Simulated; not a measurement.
Space group Fd-3m:1 (No. 227). a = 7.476 Å, b = 7.476 Å, c = 7.476 Å, α = 90.00°, β = 90.00°, γ = 90.00°
| atom | site | symmetry | x | y | z |
| --- | --- | --- | --- | --- | --- |
| Na | 8a | -43m | 0.5000 | 0.0000 | 0.5000 |
| Tl | 8b | -43m | 0.0000 | 0.0000 | 0.5000 |

Equation of state of this NaTl structure (not necessarily the ground state), with shape and atoms relaxed at each volume where symmetry leaves them free. It has no gap at any of these volumes. Theory: DFT PBEsol, scalar-relativistic, plane waves, PAW.

Plane waves to 420 eV, a k mesh through Γ of 10×10×10 on the computed 4-atom cell and Gaussian smearing (0.10 eV); no spin polarisation.

```json
{"V (Å³/atom)": "24.547", "E − E(largest V) (meV/atom)": "1.97", "P (GPa)": "1.70"}
{"V (Å³/atom)": "25.331", "E − E(largest V) (meV/atom)": "-4.01", "P (GPa)": "0.79"}
{"V (Å³/atom)": "26.114", "E − E(largest V) (meV/atom)": "-5.88", "P (GPa)": "0.04"}
{"V (Å³/atom)": "26.897", "E − E(largest V) (meV/atom)": "-4.34", "P (GPa)": "-0.59"}
{"V (Å³/atom)": "27.681", "E − E(largest V) (meV/atom)": "0.00", "P (GPa)": "-1.11"}
```

Q: Fit a third-order Birch–Murnaghan equation to E(V).

A: V0 = 26.13 Å³/atom, B0 = 23 GPa, B0' = 5.4.

Spin-orbit coupling is left out, which matters for the bands of heavy elements.

Wall time of the runs with 4 atoms in the input, where recorded: PBEsol single point (4 runs), 7.8 to 9 s each on one thread of Arm Neoverse V1; PBEsol cell relaxation, 18 s on one thread of Arm Neoverse V2. The times give a sense of scale, and aren't a controlled comparison. The hosts were shared, so the times are rough. The program was a development build.
